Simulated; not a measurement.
# Two states of KVF3

```
V F K
1.0
     4.18177    4.18177    0.00000
     4.18177   -4.18177    0.00000
     0.00000    0.00000    4.18177
V F K
2 6 2
Direct
  0.00000 0.50000 0.50000
  0.50000 0.00000 0.50000
  0.00000 0.50000 0.00000
  0.50000 0.00000 0.00000
  0.25000 0.75000 0.50000
  0.75000 0.25000 0.50000
  0.25000 0.25000 0.50000
  0.75000 0.75000 0.50000
  0.00000 0.00000 0.00000
  0.50000 0.50000 0.00000
```

Single point with PBE, with U_eff = 6.06 eV on V d (all-electron-ortho-atomic projectors). Cutoff 420 eV, PAW datasets, 4×4×6 Γ-centred k mesh, fermi-dirac filling (width 0.1 eV).

State A: V1 up, V2 up (collinear spin). State B: V1 down, V2 up (collinear spin).

Task: Compare the two self-consistent states.

Result: State B is lower by 2.3 meV an atom at zero smearing.

```tsv
state	free energy (meV/atom)	largest moment in a small sphere (μB)	net moment (μB/cell)	gap on mesh (eV)	pressure (GPa)	largest force (eV/Å)
A	2.3	2.28	6.00	3.63	3.4	0.00
B	0.0	2.28	0.00	4.09	3.3	0.00
```

Origin: a database entry at a rescaled volume.

Run times: of two timed runs behind this (inputs of 10 atoms), the shorter took 26 s of wall time and the longer 49 s, on 2 threads (processor not recorded). The program was a development build.
